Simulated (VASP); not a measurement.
# TiAs (P6_3/mmc) in VASP: a series of runs, part 3 of 8

VASP 6.6.1.

### Step 27. Equation of state, PBE, 18.19 Å³/atom

The input, INCAR:

```
  PREC = Accurate
  ENCUT = 350
  EDIFF = 1E-7
  ISMEAR = 1
  SIGMA = 0.1
  LREAL = F
  LASPH = T
  NELM = 100
  ALGO = Normal
  ISIF = 2
  LWAVE = F
  LCHARG = F
  GGA = PE
  ADDGRID = F
```

The input, KPOINTS:

```
regular mesh
0
Gamma
  8 8 4
```

The input, POSCAR:

```
TiAs
1.0
    3.7166273721      0.0000000000      0.0000000000
   -1.8583136860      3.2186937206      0.0000000000
    0.0000000000      0.0000000000      6.0833111867
As Ti
2 2
Direct
    0.3333333333      0.6666666667      0.2500000000
    0.6666666667      0.3333333333      0.7500000000
    0.0000000000      0.0000000000      0.0000000000
    0.0000000000      0.0000000000      0.5000000000
```

Potentials or basis: VASP PAW PBE potentials, release 64 (As, Ti).

Command:

```console
> cat potpaw_PBE.64/As/POTCAR potpaw_PBE.64/Ti/POTCAR > POTCAR
> mpirun -np 1 vasp_std > vasp.out
```

Wall time 14 s (1 thread of Intel Xeon Platinum 8559C (Emerald Rapids), shared host); peak memory 0.16 GiB.

These settings aren't checked as converged: the numbers below hold their error.

Results:

```
Free energy            : -28.4569 eV
Pressure               : -3.0 GPa
Band gap on the k mesh : none (metal or under the smearing width)
```

### Step 28. Equation of state, PBE, 17.13 Å³/atom

Edit INCAR of step 27 so:

```diff
@@ -1,3 +1,3 @@
   PREC = Accurate
-  ENCUT = 350
+  ENCUT = 700
   EDIFF = 1E-7
```

The input, KPOINTS:

```
regular mesh
0
Gamma
  6 6 3
```

The input, POSCAR:

```
TiAs
1.0
    3.6430113493      0.0000000000      0.0000000000
   -1.8215056747      3.1549403748      0.0000000000
    0.0000000000      0.0000000000      5.9628177581
As Ti
2 2
Direct
    0.3333333333      0.6666666667      0.2500000000
    0.6666666667      0.3333333333      0.7500000000
    0.0000000000      0.0000000000      0.0000000000
    0.0000000000      0.0000000000      0.5000000000
```

Command:

```console
> cat potpaw_PBE.64/As/POTCAR potpaw_PBE.64/Ti/POTCAR > POTCAR
> mpirun -np 1 vasp_std > vasp.out
```

It took 21 s on 1 thread of Intel Xeon Platinum 8559C (Emerald Rapids), shared host; peak memory 0.23 GiB.

These settings aren't checked as converged: the numbers below hold their error.

Results:

```
Free energy            : -28.4296 eV
Pressure               : 4.7 GPa
Band gap on the k mesh : none (metal or under the smearing width)
```

### Step 29. Equation of state, PBE, 18.19 Å³/atom

INCAR is that of step 28.

KPOINTS is that of step 28.

The input, POSCAR:

```
TiAs
1.0
    3.7166273721      0.0000000000      0.0000000000
   -1.8583136860      3.2186937206      0.0000000000
    0.0000000000      0.0000000000      6.0833111867
As Ti
2 2
Direct
    0.3333333333      0.6666666667      0.2500000000
    0.6666666667      0.3333333333      0.7500000000
    0.0000000000      0.0000000000      0.0000000000
    0.0000000000      0.0000000000      0.5000000000
```

Command:

```console
> cat potpaw_PBE.64/As/POTCAR potpaw_PBE.64/Ti/POTCAR > POTCAR
> mpirun -np 1 vasp_std > vasp.out
```

Run time: 23 s. Hardware: 1 thread of Intel Xeon Platinum 8559C (Emerald Rapids), shared host; peak memory 0.23 GiB.

These settings aren't checked as converged: the numbers below hold their error.

What came out:

```yaml
Free_energy: -28.4482 eV
Pressure: -2.8 GPa
Band_gap_on_the_k_mesh: none (metal or under the smearing width)
```

### Step 30. Equation of state, PBE, 17.13 Å³/atom

Edit INCAR of step 29 so:

```diff
@@ -1,3 +1,3 @@
   PREC = Accurate
-  ENCUT = 700
+  ENCUT = 300
   EDIFF = 1E-7
```

The input, KPOINTS:

```
regular mesh
0
Gamma
  9 9 5
```

The input, POSCAR:

```
TiAs
1.0
    3.6430113493      0.0000000000      0.0000000000
   -1.8215056747      3.1549403748      0.0000000000
    0.0000000000      0.0000000000      5.9628177581
As Ti
2 2
Direct
    0.3333333333      0.6666666667      0.2500000000
    0.6666666667      0.3333333333      0.7500000000
    0.0000000000      0.0000000000      0.0000000000
    0.0000000000      0.0000000000      0.5000000000
```

Potentials or basis: VASP PAW PBE potentials, release 64 (As, Ti).

Command:

```console
> cat potpaw_PBE.64/As/POTCAR potpaw_PBE.64/Ti/POTCAR > POTCAR
> mpirun -np 1 vasp_std > vasp.out
```

Run time: 16 s. Hardware: 1 thread of Intel Xeon Platinum 8559C (Emerald Rapids), shared host; peak memory 0.15 GiB.

The run converged, but some of its settings lie outside the range that counts as converged, so its numbers aren't taken as properties of the crystal.

What came out:

```
Free energy            : -28.4129 eV
Pressure               : 4.7 GPa
Band gap on the k mesh : none (metal or under the smearing width)
```

### Step 31. Equation of state, PBE, 18.19 Å³/atom

INCAR is that of step 30.

KPOINTS is that of step 30.

The input, POSCAR:

```
TiAs
1.0
    3.7166273721      0.0000000000      0.0000000000
   -1.8583136860      3.2186937206      0.0000000000
    0.0000000000      0.0000000000      6.0833111867
As Ti
2 2
Direct
    0.3333333333      0.6666666667      0.2500000000
    0.6666666667      0.3333333333      0.7500000000
    0.0000000000      0.0000000000      0.0000000000
    0.0000000000      0.0000000000      0.5000000000
```

Command:

```console
> cat potpaw_PBE.64/As/POTCAR potpaw_PBE.64/Ti/POTCAR > POTCAR
> mpirun -np 1 vasp_std > vasp.out
```

Wall time 14 s (1 thread of Intel Xeon Platinum 8559C (Emerald Rapids), shared host); peak memory 0.15 GiB.

These settings aren't checked as converged: the numbers below hold their error.

What came out:

```yaml
Free_energy: -28.4338 eV
Pressure: -2.8 GPa
Band_gap_on_the_k_mesh: none (metal or under the smearing width)
```

### Step 32. Equation of state, PBE, 17.13 Å³/atom

Edit INCAR of step 31 so:

```diff
@@ -1,3 +1,3 @@
   PREC = Accurate
-  ENCUT = 300
+  ENCUT = 450
   EDIFF = 1E-7
```

The input, KPOINTS:

```
regular mesh
0
Gamma
  8 8 4
```

The input, POSCAR:

```
TiAs
1.0
    3.6430113493      0.0000000000      0.0000000000
   -1.8215056747      3.1549403748      0.0000000000
    0.0000000000      0.0000000000      5.9628177581
As Ti
2 2
Direct
    0.3333333333      0.6666666667      0.2500000000
    0.6666666667      0.3333333333      0.7500000000
    0.0000000000      0.0000000000      0.0000000000
    0.0000000000      0.0000000000      0.5000000000
```

Command:

```console
> cat potpaw_PBE.64/As/POTCAR potpaw_PBE.64/Ti/POTCAR > POTCAR
> mpirun -np 1 vasp_std > vasp.out
```

Wall time 26 s (1 thread of Intel Xeon Platinum 8559C (Emerald Rapids), shared host); peak memory 0.18 GiB.

These settings aren't checked as converged: the numbers below hold their error.

Results:

| Quantity | Value |
| --- | --- |
| Free energy | -28.4415 eV |
| Pressure | 4.5 GPa |
| Band gap on the k mesh | none (metal or under the smearing width) |

### Step 33. Equation of state, PBE, 18.19 Å³/atom

INCAR is that of step 32.

KPOINTS is that of step 32.

The input, POSCAR:

```
TiAs
1.0
    3.7166273721      0.0000000000      0.0000000000
   -1.8583136860      3.2186937206      0.0000000000
    0.0000000000      0.0000000000      6.0833111867
As Ti
2 2
Direct
    0.3333333333      0.6666666667      0.2500000000
    0.6666666667      0.3333333333      0.7500000000
    0.0000000000      0.0000000000      0.0000000000
    0.0000000000      0.0000000000      0.5000000000
```

Potentials or basis: VASP PAW PBE potentials, release 64 (As, Ti).

Command:

```console
> cat potpaw_PBE.64/As/POTCAR potpaw_PBE.64/Ti/POTCAR > POTCAR
> mpirun -np 1 vasp_std > vasp.out
```

Wall time 18 s (1 thread of Intel Xeon Platinum 8559C (Emerald Rapids), shared host); peak memory 0.18 GiB.

The run converged, but some of its settings lie outside the range that counts as converged, so its numbers aren't taken as properties of the crystal.

What came out:

- Free energy: -28.4569 eV
- Pressure: -3.0 GPa
- Band gap on the k mesh: none (metal or under the smearing width)

### Step 34. Equation of state, PBE, 17.13 Å³/atom

Edit INCAR of step 33 so:

```diff
@@ -1,3 +1,3 @@
   PREC = Accurate
-  ENCUT = 450
+  ENCUT = 350
   EDIFF = 1E-7
```

The input, KPOINTS:

```
regular mesh
0
Gamma
  9 9 5
```

The input, POSCAR:

```
TiAs
1.0
    3.6430113493      0.0000000000      0.0000000000
   -1.8215056747      3.1549403748      0.0000000000
    0.0000000000      0.0000000000      5.9628177581
As Ti
2 2
Direct
    0.3333333333      0.6666666667      0.2500000000
    0.6666666667      0.3333333333      0.7500000000
    0.0000000000      0.0000000000      0.0000000000
    0.0000000000      0.0000000000      0.5000000000
```

Command:

```console
> cat potpaw_PBE.64/As/POTCAR potpaw_PBE.64/Ti/POTCAR > POTCAR
> mpirun -np 1 vasp_std > vasp.out
```

It took 14 s on 1 thread of Intel Xeon Platinum 8559C (Emerald Rapids), shared host; peak memory 0.16 GiB.

The run converged, but some of its settings lie outside the range that counts as converged, so its numbers aren't taken as properties of the crystal.

What came out:

```yaml
Free_energy: -28.4133 eV
Pressure: 4.7 GPa
Band_gap_on_the_k_mesh: none (metal or under the smearing width)
```

### Step 35. Equation of state, PBE, 18.19 Å³/atom

INCAR is that of step 34.

KPOINTS is that of step 34.

The input, POSCAR:

```
TiAs
1.0
    3.7166273721      0.0000000000      0.0000000000
   -1.8583136860      3.2186937206      0.0000000000
    0.0000000000      0.0000000000      6.0833111867
As Ti
2 2
Direct
    0.3333333333      0.6666666667      0.2500000000
    0.6666666667      0.3333333333      0.7500000000
    0.0000000000      0.0000000000      0.0000000000
    0.0000000000      0.0000000000      0.5000000000
```

Command:

```console
> cat potpaw_PBE.64/As/POTCAR potpaw_PBE.64/Ti/POTCAR > POTCAR
> mpirun -np 1 vasp_std > vasp.out
```

Wall time 15 s (1 thread of Intel Xeon Platinum 8559C (Emerald Rapids), shared host); peak memory 0.16 GiB.

These settings aren't checked as converged: the numbers below hold their error.

Results:

```yaml
Free_energy: -28.4341 eV
Pressure: -2.8 GPa
Band_gap_on_the_k_mesh: none (metal or under the smearing width)
```

### Step 36. Equation of state, PBE, 17.13 Å³/atom

Edit INCAR of step 35 so:

```diff
@@ -1,3 +1,3 @@
   PREC = Accurate
-  ENCUT = 350
+  ENCUT = 250
   EDIFF = 1E-7
```

The input, KPOINTS:

```
regular mesh
0
Gamma
  11 11 6
```

The input, POSCAR:

```
TiAs
1.0
    3.6430113493      0.0000000000      0.0000000000
   -1.8215056747      3.1549403748      0.0000000000
    0.0000000000      0.0000000000      5.9628177581
As Ti
2 2
Direct
    0.3333333333      0.6666666667      0.2500000000
    0.6666666667      0.3333333333      0.7500000000
    0.0000000000      0.0000000000      0.0000000000
    0.0000000000      0.0000000000      0.5000000000
```

Potentials or basis: VASP PAW PBE potentials, release 64 (As, Ti).

Command:

```console
> cat potpaw_PBE.64/As/POTCAR potpaw_PBE.64/Ti/POTCAR > POTCAR
> mpirun -np 1 vasp_std > vasp.out
```

It took 19 s on 1 thread of Intel Xeon Platinum 8559C (Emerald Rapids), shared host; peak memory 0.15 GiB.

These settings aren't checked as converged: the numbers below hold their error.

What came out:

```
Free energy            : -28.4340 eV
Pressure               : 4.5 GPa
Band gap on the k mesh : none (metal or under the smearing width)
```

Caveat: the cutoff is under 1.25 times the usual one of these potentials, so pressure, stress and relaxed cells hold a basis-set (Pulay) error.

### Step 37. Equation of state, PBE, 18.19 Å³/atom

INCAR is that of step 36.

KPOINTS is that of step 36.

The input, POSCAR:

```
TiAs
1.0
    3.7166273721      0.0000000000      0.0000000000
   -1.8583136860      3.2186937206      0.0000000000
    0.0000000000      0.0000000000      6.0833111867
As Ti
2 2
Direct
    0.3333333333      0.6666666667      0.2500000000
    0.6666666667      0.3333333333      0.7500000000
    0.0000000000      0.0000000000      0.0000000000
    0.0000000000      0.0000000000      0.5000000000
```

Command:

```console
> cat potpaw_PBE.64/As/POTCAR potpaw_PBE.64/Ti/POTCAR > POTCAR
> mpirun -np 1 vasp_std > vasp.out
```

It took 15 s on 1 thread of Intel Xeon Platinum 8559C (Emerald Rapids), shared host; peak memory 0.14 GiB.

The run converged, but some of its settings lie outside the range that counts as converged, so its numbers aren't taken as properties of the crystal.

What came out:

```
Free energy            : -28.4520 eV
Pressure               : -3.0 GPa
Band gap on the k mesh : none (metal or under the smearing width)
```

Caveat: the cutoff is under 1.25 times the usual one of these potentials, so pressure, stress and relaxed cells hold a basis-set (Pulay) error.

### Step 38. Equation of state, PBE, 17.13 Å³/atom

Edit INCAR of step 37 so:

```diff
@@ -1,3 +1,3 @@
   PREC = Accurate
-  ENCUT = 250
+  ENCUT = 550
   EDIFF = 1E-7
```

The input, KPOINTS:

```
regular mesh
0
Gamma
  8 8 4
```

The input, POSCAR:

```
TiAs
1.0
    3.6430113493      0.0000000000      0.0000000000
   -1.8215056747      3.1549403748      0.0000000000
    0.0000000000      0.0000000000      5.9628177581
As Ti
2 2
Direct
    0.3333333333      0.6666666667      0.2500000000
    0.6666666667      0.3333333333      0.7500000000
    0.0000000000      0.0000000000      0.0000000000
    0.0000000000      0.0000000000      0.5000000000
```

Command:

```console
> cat potpaw_PBE.64/As/POTCAR potpaw_PBE.64/Ti/POTCAR > POTCAR
> mpirun -np 1 vasp_std > vasp.out
```

Run time: 27 s. Hardware: 1 thread of Intel Xeon Platinum 8559C (Emerald Rapids), shared host; peak memory 0.2 GiB.

The run converged, but some of its settings lie outside the range that counts as converged, so its numbers aren't taken as properties of the crystal.

What came out:

| Quantity | Value |
| --- | --- |
| Free energy | -28.4416 eV |
| Pressure | 4.5 GPa |
| Band gap on the k mesh | none (metal or under the smearing width) |

### Step 39. Equation of state, PBE, 18.19 Å³/atom

INCAR is that of step 38.

KPOINTS is that of step 38.

The input, POSCAR:

```
TiAs
1.0
    3.7166273721      0.0000000000      0.0000000000
   -1.8583136860      3.2186937206      0.0000000000
    0.0000000000      0.0000000000      6.0833111867
As Ti
2 2
Direct
    0.3333333333      0.6666666667      0.2500000000
    0.6666666667      0.3333333333      0.7500000000
    0.0000000000      0.0000000000      0.0000000000
    0.0000000000      0.0000000000      0.5000000000
```

Potentials or basis: VASP PAW PBE potentials, release 64 (As, Ti).

Command:

```console
> cat potpaw_PBE.64/As/POTCAR potpaw_PBE.64/Ti/POTCAR > POTCAR
> mpirun -np 1 vasp_std > vasp.out
```

It took 23 s on 1 thread of Intel Xeon Platinum 8559C (Emerald Rapids), shared host; peak memory 0.2 GiB.

These settings aren't checked as converged: the numbers below hold their error.

Results:

```yaml
Free_energy: -28.4570 eV
Pressure: -2.9 GPa
Band_gap_on_the_k_mesh: none (metal or under the smearing width)
```

### Step 40. Equation of state, PBE, 17.13 Å³/atom

Edit INCAR of step 39 so:

```diff
@@ -1,3 +1,3 @@
   PREC = Accurate
-  ENCUT = 550
+  ENCUT = 300
   EDIFF = 1E-7
```

The input, KPOINTS:

```
regular mesh
0
Gamma
  11 11 6
```

The input, POSCAR:

```
TiAs
1.0
    3.6430113493      0.0000000000      0.0000000000
   -1.8215056747      3.1549403748      0.0000000000
    0.0000000000      0.0000000000      5.9628177581
As Ti
2 2
Direct
    0.3333333333      0.6666666667      0.2500000000
    0.6666666667      0.3333333333      0.7500000000
    0.0000000000      0.0000000000      0.0000000000
    0.0000000000      0.0000000000      0.5000000000
```

Command:

```console
> cat potpaw_PBE.64/As/POTCAR potpaw_PBE.64/Ti/POTCAR > POTCAR
> mpirun -np 1 vasp_std > vasp.out
```

It took 20 s on 1 thread of Intel Xeon Platinum 8559C (Emerald Rapids), shared host; peak memory 0.17 GiB.

These settings aren't checked as converged: the numbers below hold their error.

Results:

```yaml
Free_energy: -28.4337 eV
Pressure: 4.6 GPa
Band_gap_on_the_k_mesh: none (metal or under the smearing width)
```

### Step 41. Equation of state, PBE, 18.19 Å³/atom

INCAR is that of step 40.

KPOINTS is that of step 40.

The input, POSCAR:

```
TiAs
1.0
    3.7166273721      0.0000000000      0.0000000000
   -1.8583136860      3.2186937206      0.0000000000
    0.0000000000      0.0000000000      6.0833111867
As Ti
2 2
Direct
    0.3333333333      0.6666666667      0.2500000000
    0.6666666667      0.3333333333      0.7500000000
    0.0000000000      0.0000000000      0.0000000000
    0.0000000000      0.0000000000      0.5000000000
```

Command:

```console
> cat potpaw_PBE.64/As/POTCAR potpaw_PBE.64/Ti/POTCAR > POTCAR
> mpirun -np 1 vasp_std > vasp.out
```

It took 18 s on 1 thread of Intel Xeon Platinum 8559C (Emerald Rapids), shared host; peak memory 0.16 GiB.

The run converged, but some of its settings lie outside the range that counts as converged, so its numbers aren't taken as properties of the crystal.

Results:

| Property | Result |
| --- | --- |
| Free energy | -28.4518 eV |
| Pressure | -2.9 GPa |
| Band gap on the k mesh | none (metal or under the smearing width) |

### Step 42. Equation of state, PBE, 17.13 Å³/atom

Edit INCAR of step 41 so:

```diff
@@ -1,3 +1,3 @@
   PREC = Accurate
-  ENCUT = 300
+  ENCUT = 450
   EDIFF = 1E-7
```

The input, KPOINTS:

```
regular mesh
0
Gamma
  9 9 5
```

The input, POSCAR:

```
TiAs
1.0
    3.6430113493      0.0000000000      0.0000000000
   -1.8215056747      3.1549403748      0.0000000000
    0.0000000000      0.0000000000      5.9628177581
As Ti
2 2
Direct
    0.3333333333      0.6666666667      0.2500000000
    0.6666666667      0.3333333333      0.7500000000
    0.0000000000      0.0000000000      0.0000000000
    0.0000000000      0.0000000000      0.5000000000
```

Potentials or basis: VASP PAW PBE potentials, release 64 (As, Ti).

Command:

```console
> cat potpaw_PBE.64/As/POTCAR potpaw_PBE.64/Ti/POTCAR > POTCAR
> mpirun -np 1 vasp_std > vasp.out
```

Run time: 22 s. Hardware: 1 thread of Intel Xeon Platinum 8559C (Emerald Rapids), shared host; peak memory 0.18 GiB.

These settings aren't checked as converged: the numbers below hold their error.

What came out:

| Quantity | Value |
| --- | --- |
| Free energy | -28.4133 eV |
| Pressure | 4.7 GPa |
| Band gap on the k mesh | none (metal or under the smearing width) |

### Step 43. Equation of state, PBE, 18.19 Å³/atom

INCAR is that of step 42.

KPOINTS is that of step 42.

The input, POSCAR:

```
TiAs
1.0
    3.7166273721      0.0000000000      0.0000000000
   -1.8583136860      3.2186937206      0.0000000000
    0.0000000000      0.0000000000      6.0833111867
As Ti
2 2
Direct
    0.3333333333      0.6666666667      0.2500000000
    0.6666666667      0.3333333333      0.7500000000
    0.0000000000      0.0000000000      0.0000000000
    0.0000000000      0.0000000000      0.5000000000
```

Command:

```console
> cat potpaw_PBE.64/As/POTCAR potpaw_PBE.64/Ti/POTCAR > POTCAR
> mpirun -np 1 vasp_std > vasp.out
```

It took 21 s on 1 thread of Intel Xeon Platinum 8559C (Emerald Rapids), shared host; peak memory 0.18 GiB.

The run converged, but some of its settings lie outside the range that counts as converged, so its numbers aren't taken as properties of the crystal.

Results:

| Item | Value |
| --- | --- |
| Free energy | -28.4341 eV |
| Pressure | -2.8 GPa |
| Band gap on the k mesh | none (metal or under the smearing width) |

(Continued in part 4 of 8.)
